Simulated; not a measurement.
How much do the gradients of Ti5Ge3 depend on the method?

Cell: an entry of the Crystallography Open Database (COD), ions relaxed with PBE at fixed cell.

```cif
data_Ti5Ge3
_symmetry_space_group_name_H-M 'P6_3/mcm'
_symmetry_Int_Tables_number 193
_cell_length_a 7.5370
_cell_length_b 7.5370
_cell_length_c 5.2230
_cell_angle_alpha 90.000
_cell_angle_beta 90.000
_cell_angle_gamma 120.000
loop_
_atom_site_label
_atom_site_type_symbol
_atom_site_symmetry_multiplicity
_atom_site_Wyckoff_symbol
_atom_site_fract_x
_atom_site_fract_y
_atom_site_fract_z
Ti1 Ti 4 d 0.3333 0.6667 0.0000
Ti5 Ti 6 g 0.2498 0.0000 0.2500
Ge Ge 6 g 0.6102 0.0000 0.2500
```

One atom of each set is listed.

First run. All values are calculated (DFT, PBE, plane waves and PAW, scalar-relativistic, 420 eV cutoff, Γ-centred 6×6×7 k-points, Fermi–Dirac smearing 0.05 eV), not measured.

| site | V_zz (10²¹ V/m²) | η |
| --- | --- | --- |
| Ti1 | -1.73 | 0.00 |
| Ti5 | -3.88 | 0.09 |
| Ge | 7.87 | 0.65 |

Second run. The same atoms and settings, except that the functional is r2SCAN and the cutoff is 500 eV.

Q: Given the first result, estimate the second.

A: 

```tsv
site	V_zz	η	change of V_zz
Ti1	-1.58	0.00	+0.15
Ti5	-3.90	0.04	-0.02
Ge	8.14	0.66	+0.27
```

The largest change of V_zz is on Ge, from 7.87 to 8.14. In per cent, |V_zz| changes by 0 on Ti, +3 on Ge (all sites that start above 2).

With no gap above 0.1 eV, as in a metal, the gradients converge slowly in k; expect changes of a tenth or more on a denser mesh.

Of two timed runs behind this (inputs of 16 atoms), the shorter took 29 s of wall time and the longer 46 s, on 4 threads of Intel Xeon Platinum 8375C (Ice Lake). Launch command: `dft run input.yaml --threads 4 --pin off --max-ram 8192MiB --backend cpu --events-out ev --progress --plain --runs-dir out`. The hosts were shared with other jobs. The program was a development build.
